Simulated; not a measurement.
# GaAs (F-43m): further runs

Runs on GaAs. Level: rPW86-PBE. Tasks: single point, equation of state.

Everything below comes from runs of the program. Logs are shortened: lines on timing, memory, paths and dates and some standing lists are left out, and cuts for length are marked.

## Step 1: The crystal as given

Symmetry: F-43m, No. 216, cubic system. Conventional cell: a = 5.654 Å, b = 5.654 Å, c = 5.654 Å, α = 90.00°, β = 90.00°, γ = 90.00°. As (site symmetry -43m) has 4 Ga at 2.45 Å as nearest neighbours. Around Ga (site symmetry -43m) lie 4 As at 2.45 Å.

## Step 2: Single point, rPW86-PBE, 21.23 Å³/atom (volume scaled by 0.94)

File input.yaml:

```yaml
crystal:
  lattice:
    - [0.0, 2.7691429914, 2.7691429914]
    - [2.7691429914, 0.0, 2.7691429914]
    - [2.7691429914, 2.7691429914, 0.0]
  atoms:
    - { symbol: As, position: [0.75, 0.75, 0.75] }
    - { symbol: Ga, position: [0.0, 0.0, 0.0] }
hamiltonian:
  xc: { exchange: rpw86, correlation: pbe }
  pseudopotentials: { kind: paw }
kpoints:
  mp_grid: { grid: [8, 8, 8] }
scf:
  occupations: { method: fermi_dirac, width: 0.05 }
output:
  forces: true
  stress: true
  eigenvalues: true
  write_density: true
  write_potential: true
  elf: true
  volumetric_format: npy
```

Potentials or basis: built-in PAW.

Command:

```console
dft run input.yaml --threads 2 --pin off --max-ram 5120MiB --backend cpu --events-out ev --progress --plain --runs-dir out
```

Output:

```text
Warning: RAYON_NUM_THREADS=2 ignored (pool sized by the plan → 2); use --threads N
Engine: dft, aarch64-unknown-linux-gnu
Pseudopotentials: kind: paw
Pseudopotential: As, paw, valence charge 15, recommended cutoff 420 eV (normal), As.paw
Pseudopotential: Ga, paw, valence charge 13, recommended cutoff 420 eV (normal), Ga.paw
Functional definition: unnamed
  exchange = rpw86_x
  correlation = pbe_c
Crystal: 2 atoms, lattice volume = 42.468 Å³
Basis set: ecut = 420 eV, 869 PW (Γ), exchange–correlation on 54×54×54 points (8 copies of the dense FFT grid, shifted against one another)
Bands: 18, of which v1, the nominal top of the filled ones, is band 14 counted from 1 (13 counted from 0)
Symmetry: 24 space group operations
Space group: F-43m (ITA 216), of the structure as read, at distance tolerance 3.5e-5 Å
k-points: 29 of 512 (time reversal used)
Non-local potential: As, projectors of the file, l = 0: 2, l = 1: 2, l = 2: 3, l = 3: 1
Non-local potential: Ga, projectors of the file, l = 0: 2, l = 1: 2, l = 2: 3, l = 3: 1
PAW form: soft (Blöchl's): semilocal exchange-correlation on the pseudo side does not see the compensation charge
PAW frozen core: As, regenerated for the run's functional, and the local potential with it (the file was generated under x = pbe(κ = 0.804, μ = 0.2195149727645171), c = pbe(β = 0.06672455060314922))
PAW frozen core: Ga, regenerated for the run's functional, and the local potential with it (the file was generated under x = pbe(κ = 0.804, μ = 0.2195149727645171), c = pbe(β = 0.06672455060314922))
PAW one-centre angular grid: As, 590 points (default); XC on 64 Gauss nodes
PAW one-centre angular grid: Ga, 590 points (default); XC on 64 Gauss nodes
Initial density: superposition of atomic densities (neutral atoms: chi_scale 0, normalization atom), corrected by the library's trained network
Initial wavefunctions: pseudopotential atomic-orbital guess
Functional: x = rpw86, c = pbe(β = 0.06672455060314922)
SCF iter   1: F=—  HF=-8702.538320 eV  |F-HF|=—  |Δ(HF+E_count)|=         —  Δρ=6.74e-3  dr2=6.26e-3  ethr=1.77e-3  ⟨swp⟩=5.4  Hψ=2452  notcnv=0
preconditioner: auto → none  [insulator: Δε(μ)=0.819 eV  Ē_g=15.727 eV  σ=0.050 eV  W_gap=1.00  n_scr=14 (ndim 8)  ℏωp=24.2 eV  f_vac=0.070  D(μ)=0.00/eV (n_scr^D=0)  ε∞_Penn≈3.4]
SCF iter   2: F=—  HF=-8702.530318 eV  |F-HF|=—  |Δ(HF+E_count)|=   8.00e-3  Δρ=1.93e-3  dr2=1.49e-3  ethr=2.24e-5  ⟨swp⟩=2.0  Hψ=1276  notcnv=0
SCF iter   3: F=—  HF=-8702.529729 eV  |F-HF|=—  |Δ(HF+E_count)|=   5.89e-4  Δρ=1.09e-3  dr2=1.88e-4  ethr=5.33e-6  ⟨swp⟩=2.0  Hψ=783  notcnv=0
SCF iter   4: F=—  HF=-8702.529664 eV  |F-HF|=—  |Δ(HF+E_count)|=   6.52e-5  Δρ=2.78e-4  dr2=2.03e-5  ethr=6.71e-7  ⟨swp⟩=2.0  Hψ=783  notcnv=0
SCF iter   5: F=—  HF=-8702.529665 eV  |F-HF|=—  |Δ(HF+E_count)|=   4.63e-7  Δρ=8.13e-5  dr2=1.44e-6  ethr=7.25e-8  ⟨swp⟩=2.0  Hψ=926  notcnv=0
SCF iter   6: F=-8702.529665 eV  HF=-8702.529665 eV  |F-HF|=4.09e-9  |Δ(HF+E_count)|=   3.78e-7  Δρ=7.59e-6  dr2=9.30e-9  ethr=3.57e-10  ⟨swp⟩=6.1  Hψ=3201  notcnv=0
SCF 1 converged in 6 iterations: F = -8702.529665 eV  dr2 = 9.30e-9
SCF converged after 6 iterations
Free energy (F): -8702.529665 eV
Harris-Foulkes:  -8702.529665 eV  (|F-HF|=4.09e-9)
Internal energy: -8702.529663 eV  (E = F + TS)
E sigma→0 (E₀):  -8702.529664 eV
Entropy (-TS):   -0.000002 eV (-0.001 meV/atom)
Fermi energy:    9.603700 eV
--- Per-component energies (eV) ---
  E_band       = -287.282335
  E_kinetic    = 222.527333
  E_local      = -3817.173687  (includes V_loc(G=0)·N_el)
  E_nonlocal   = -251.755318
  E_hartree    = 1939.338991
  E_xc         = -151.653125
  E_vxc        = -139.240594  (∫ρ·V_xc dr)
  E_paw        = -3887.079589  (= ΣΔE_a)
  E_vpaw       = -180.320269  (= ΣTr[D̂ρ^β])
  E_aug_tail   = -0.000139  (compensation charges beyond the density's cutoff)
  E_ewald      = -2754.967391
  E_core_change = -1.766739  (= ΣΔE_core)
  E_smearing   = -0.000002  (= −TS)
  E_closure    = -0.000000  (closes the sum)
  Σ components = -8702.529665   (vs F -8702.529665, Δ=0.00e0)
--- Forces (eV/Å), atoms counted from 1 ---
  atom   1  As     0.00000000     0.00000000     0.00000000
  atom   2  Ga    -0.00000000     0.00000000     0.00000000
  max |Σ_I F_I| component: 2.01e-16 eV/Å
--- Stress (GPa, compression-positive) ---
       12.019593       0.000000      -0.000000
        0.000000      12.019593       0.000000
       -0.000000       0.000000      12.019593
  P = ⅓ Tr σ = 12.0196 GPa (120.196 kbar)
--- Band table (eV; the first three rows and the last of 29) ---
  k-point 0: bands = ["-25.9498", "-25.9498", "-25.9498", "-25.9390", "-25.9390", "-5.7337", "-5.7337", "-5.7337", "-5.6395", "-5.6395", "-4.0699", "9.1628", "9.1628", "9.1628", "9.9884", "12.9316", "12.9316", "12.9316"]
  k-point 1: bands = ["-25.9498", "-25.9496", "-25.9496", "-25.9390", "-25.9390", "-5.7538", "-5.7293", "-5.7293", "-5.6398", "-5.6398", "-3.8691", "7.1783", "8.9041", "8.9041", "10.9658", "13.3053", "13.3053", "13.4869"]
  k-point 2: bands = ["-25.9496", "-25.9492", "-25.9492", "-25.9389", "-25.9389", "-5.7951", "-5.7197", "-5.7197", "-5.6392", "-5.6392", "-3.3113", "4.8641", "8.4256", "8.4256", "10.7528", "13.8507", "13.8507", "15.3969"]
  k-point 28: bands = ["-25.9494", "-25.9489", "-25.9474", "-25.9392", "-25.9382", "-5.8640", "-5.6940", "-5.6801", "-5.6522", "-5.6357", "-1.2364", "2.2132", "5.3654", "5.5545", "13.9791", "14.0289", "14.7740", "15.2912"]
```

Run time: 1.3 s. Hardware: 2 threads of Arm Neoverse V2, shared host; peak memory 0.32 GiB.

What came out:

```
Free energy            : -8702.5297 eV
Pressure               : 12.0 GPa
Band gap on the k mesh : 0.83 eV, direct
```

Caveat: the PAW data sets come from PBE, with cores solved anew for the run's functional, which leaves a small shift of forces and pressure.

## Step 3: Single point, rPW86-PBE, 21.69 Å³/atom (volume scaled by 0.96)

input.yaml, as its differences from that of step 2:

```diff
@@ -2,5 +2,5 @@
   lattice:
-    - [0.0, 2.7691429914, 2.7691429914]
-    - [2.7691429914, 0.0, 2.7691429914]
-    - [2.7691429914, 2.7691429914, 0.0]
+    - [0.0, 2.7886446409, 2.7886446409]
+    - [2.7886446409, 0.0, 2.7886446409]
+    - [2.7886446409, 2.7886446409, 0.0]
   atoms:
```

Potentials or basis: built-in PAW.

Command:

```console
dft run input.yaml --threads 2 --pin off --max-ram 5120MiB --backend cpu --events-out ev --progress --plain --runs-dir out
```

It took 1.3 s on 2 threads of Arm Neoverse V2, shared host; peak memory 0.32 GiB.

The run converged. Its results:

| Property | Result |
| --- | --- |
| Free energy | -8702.5913 eV |
| Pressure | 9.9 GPa |
| Band gap on the k mesh | 0.66 eV, direct |

Caveat: the PAW data sets come from PBE, with cores solved anew for the run's functional, which leaves a small shift of forces and pressure.

## Step 4: Single point, rPW86-PBE, 22.14 Å³/atom (volume scaled by 0.98)

File input.yaml:

```yaml
crystal:
  lattice:
    - [0.0, 2.8078772807, 2.8078772807]
    - [2.8078772807, 0.0, 2.8078772807]
    - [2.8078772807, 2.8078772807, 0.0]
  atoms:
    - { symbol: As, position: [0.75, 0.75, 0.75] }
    - { symbol: Ga, position: [0.0, 0.0, 0.0] }
hamiltonian:
  xc: { exchange: rpw86, correlation: pbe }
  pseudopotentials: { kind: paw }
kpoints:
  mp_grid: { grid: [8, 8, 8] }
scf:
  occupations: { method: fermi_dirac, width: 0.05 }
output:
  forces: true
  stress: true
  eigenvalues: true
```

Command:

```console
dft run input.yaml --threads 2 --pin off --max-ram 5120MiB --backend cpu --events-out ev --progress --plain --runs-dir out
```

Run time: 1 s. Hardware: 2 threads of Arm Neoverse V2, shared host; peak memory 0.32 GiB.

It converged, with:

| Quantity | Value |
| --- | --- |
| Free energy | -8702.6416 eV |
| Pressure | 8.0 GPa |
| Band gap on the k mesh | 0.50 eV, direct |

Caveat: the PAW data sets come from PBE, with cores solved anew for the run's functional, which leaves a small shift of forces and pressure.

## Step 5: Single point, rPW86-PBE, 22.59 Å³/atom

input.yaml, as its differences from that of step 4:

```diff
@@ -2,5 +2,5 @@
   lattice:
-    - [0.0, 2.8078772807, 2.8078772807]
-    - [2.8078772807, 0.0, 2.8078772807]
-    - [2.8078772807, 2.8078772807, 0.0]
+    - [0.0, 2.82685, 2.82685]
+    - [2.82685, 0.0, 2.82685]
+    - [2.82685, 2.82685, 0.0]
   atoms:
```

Command:

```console
dft run input.yaml --threads 2 --pin off --max-ram 5120MiB --backend cpu --events-out ev --progress --plain --runs-dir out
```

It took 1 s on 2 threads of Arm Neoverse V2, shared host; peak memory 0.32 GiB.

It converged, with:

```yaml
Free_energy: -8702.6817 eV
Pressure: 6.3 GPa
Band_gap_on_the_k_mesh: 0.34 eV, direct
```

Caveat: the PAW data sets come from PBE, with cores solved anew for the run's functional, which leaves a small shift of forces and pressure.

## Step 6: Single point, rPW86-PBE, 23.04 Å³/atom (volume scaled by 1.02)

input.yaml, as its differences from that of step 5:

```diff
@@ -2,5 +2,5 @@
   lattice:
-    - [0.0, 2.82685, 2.82685]
-    - [2.82685, 0.0, 2.82685]
-    - [2.82685, 2.82685, 0.0]
+    - [0.0, 2.8455714065, 2.8455714065]
+    - [2.8455714065, 0.0, 2.8455714065]
+    - [2.8455714065, 2.8455714065, 0.0]
   atoms:
```

Potentials or basis: built-in PAW.

Command:

```console
dft run input.yaml --threads 2 --pin off --max-ram 5120MiB --backend cpu --events-out ev --progress --plain --runs-dir out
```

Wall time 1 s (2 threads of Arm Neoverse V2, shared host); peak memory 0.32 GiB.

The run converged. Its results:

| Item | Value |
| --- | --- |
| Free energy | -8702.7126 eV |
| Pressure | 4.7 GPa |
| Band gap on the k mesh | 0.19 eV, direct |

Caveat: the PAW data sets come from PBE, with cores solved anew for the run's functional, which leaves a small shift of forces and pressure.

## Step 7: Single point, rPW86-PBE, 23.49 Å³/atom (volume scaled by 1.04)

input.yaml, as its differences from that of step 6:

```diff
@@ -2,5 +2,5 @@
   lattice:
-    - [0.0, 2.8455714065, 2.8455714065]
-    - [2.8455714065, 0.0, 2.8455714065]
-    - [2.8455714065, 2.8455714065, 0.0]
+    - [0.0, 2.8640496607, 2.8640496607]
+    - [2.8640496607, 0.0, 2.8640496607]
+    - [2.8640496607, 2.8640496607, 0.0]
   atoms:
```

Command:

```console
dft run input.yaml --threads 2 --pin off --max-ram 5120MiB --backend cpu --events-out ev --progress --plain --runs-dir out
```

Run time: 1 s. Hardware: 2 threads of Arm Neoverse V2, shared host; peak memory 0.33 GiB.

The run converged. Its results:

* Free energy: -8702.7354 eV
* Pressure: 3.4 GPa
* Band gap on the k mesh: none (metal or under the smearing width)

Caveat: the PAW data sets come from PBE, with cores solved anew for the run's functional, which leaves a small shift of forces and pressure.

## Step 8: Single point, rPW86-PBE, 23.94 Å³/atom (volume scaled by 1.06)

input.yaml, as its differences from that of step 7:

```diff
@@ -2,5 +2,5 @@
   lattice:
-    - [0.0, 2.8640496607, 2.8640496607]
-    - [2.8640496607, 0.0, 2.8640496607]
-    - [2.8640496607, 2.8640496607, 0.0]
+    - [0.0, 2.8822925071, 2.8822925071]
+    - [2.8822925071, 0.0, 2.8822925071]
+    - [2.8822925071, 2.8822925071, 0.0]
   atoms:
@@ -19 +19,5 @@
   eigenvalues: true
+  write_density: true
+  write_potential: true
+  elf: true
+  volumetric_format: npy
```

Command:

```console
dft run input.yaml --threads 2 --pin off --max-ram 5120MiB --backend cpu --events-out ev --progress --plain --runs-dir out
```

Run time: 1.4 s. Hardware: 2 threads of Arm Neoverse V2, shared host; peak memory 0.33 GiB.

The run converged. Its results:

```
Free energy            : -8702.7510 eV
Pressure               : 2.2 GPa
Band gap on the k mesh : none (metal or under the smearing width)
```

Caveat: the PAW data sets come from PBE, with cores solved anew for the run's functional, which leaves a small shift of forces and pressure.

## Step 9: Equation of state, rPW86-PBE

Potentials or basis: built-in PAW.

This step only gathers the single runs of the series.

What came out:

- Equilibrium volume: 24.90 Å³/atom (rough: see the caveat)
- Bulk modulus: 50 GPa (rough)

Energy against volume, from the lowest point:
| volume (Å³/atom) | energy (meV/atom) |
| --- | --- |
| 21.234 | 110.67 |
| 21.686 | 79.83 |
| 22.138 | 54.69 |
| 22.590 | 34.64 |
| 23.041 | 19.19 |
| 23.493 | 7.79 |
| 23.945 | 0.00 |

Caveat: the potentials were made for another functional, which shifts forces and pressure; the minimum lies near or beyond the end of the volumes run.
